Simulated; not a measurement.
## Elastic constants of SrHg (Pm-3m) under pressure

```
Sr Hg
1.0
     3.91835    0.00000    0.00000
     0.00000    3.91835    0.00000
     0.00000    0.00000    3.91835
Sr Hg
1 1
Direct
  0.50000 0.50000 0.50000
  0.00000 0.00000 0.00000
```

This is the zero-pressure cell. At each pressure cell and atoms are relaxed in this structure, and the constants are slopes of the stress at strains of ±0.005 with relaxed ions (the coefficients that govern stability under load). Level: PBEsol, PAW on the program's default frozen-core files (fitted under PBE), scalar-relativistic; k mesh 12×12×12, strains of ±0.005, Fermi-Dirac smearing of 0.050 eV, cutoff 420 eV. P is the pressure of the relaxed cell, less that of this one.

```tsv
P (GPa)	V/V₀	C11 (GPa)	C12 (GPa)	C44 (GPa)
0.00	1.0000	39.4	29.4	20.1
1.00	0.9719	44.3	33.8	22.8
2.01	0.9473	49.9	37.9	25.5
3.97	0.9079	62.0	45.4	30.6
6.98	0.8615	81.2	56.0	37.9
9.96	?	?	?	?
14.96	0.7797	123.1	84.2	54.6
```

**Question.** Does the bulk modulus from the constants agree with the pressure-volume curve?

**Answer.** A third-order Birch-Murnaghan fit to the volumes shown (F against f, f = [(V₀/V)^(2/3) − 1]/2) gives B₀ = 32.5 GPa and B′ = 4.9. Its −V dP/dV stands beside (C11 + 2C12)/3:

| P (GPa) | from P(V) | from the constants |
| --- | --- | --- |
| 0.00 | 32.5 | 32.7 |
| 1.00 | 37.3 | 37.3 |
| 2.01 | 42.1 | 41.9 |
| 3.97 | 51.0 | 50.9 |
| 6.98 | 64.2 | 64.4 |
| 14.96 | 97.2 | 97.2 |

**Question.** What are the pressure derivatives at zero pressure?

**Answer.** Slopes at V₀ of quadratic fits in −ln(V/V₀) through the first four rows shown, divided by B₀: dC11/dP = 4.5, dC12/dP = 4.5, dC44/dP = 2.7. The mean slopes up to 2.0 GPa are 5.2, 4.2, 2.7; curvature and scatter of the constants part the two. The combination (dC11/dP + 2 dC12/dP)/3 = 4.5 stands against B′.

**Question.** Fill the row at 9.96 GPa.

**Answer.** Cubic fits in −ln(V/V₀) through all rows shown give C11 = 98.3, C12 = 66.4, C44 = 44.5 GPa. Computed: V/V₀ = 0.8259, C11 (GPa) = 98.5, C12 (GPa) = 66.3, C44 (GPa) = 44.5.

**Question.** Does a shear stiffness soften?

**Answer.** C44 goes from 20.1 to 54.6 GPa; (C11 − C12)/2 goes from 5.0 to 19.5 GPa. Neither ends more than 3 % under its start, and the lattice stays mechanically stable over this range.

Known limits: no other phase was computed; many crystals of this kind change structure within this range, and rows or crossings beyond such a change describe a metastable lattice; frozen-core PAW files fitted under PBE, their cores solved anew for the functional of the run; responses of metals move with mesh and smearing; no spin-orbit coupling on heavy atoms; the softest shear constant rests on one k mesh, and a soft shear can herald a distortion on cooling; phonons weren't checked at these pressures.

Wall time of the runs with 2 atoms in the input: PBEsol relaxation (7 runs), 17 to 30 s each; PBEsol elastic-constant run (7 runs), 58 to 80 s each. They ran on one thread of Arm Neoverse V1. Launch command: `dft run input.yaml --threads 1 --pin off --max-ram 3072MiB --backend cpu --events-out ev --progress --plain --runs-dir out`. This isn't a like-for-like benchmark. The hosts were shared, so the times are rough. The program was a development build.
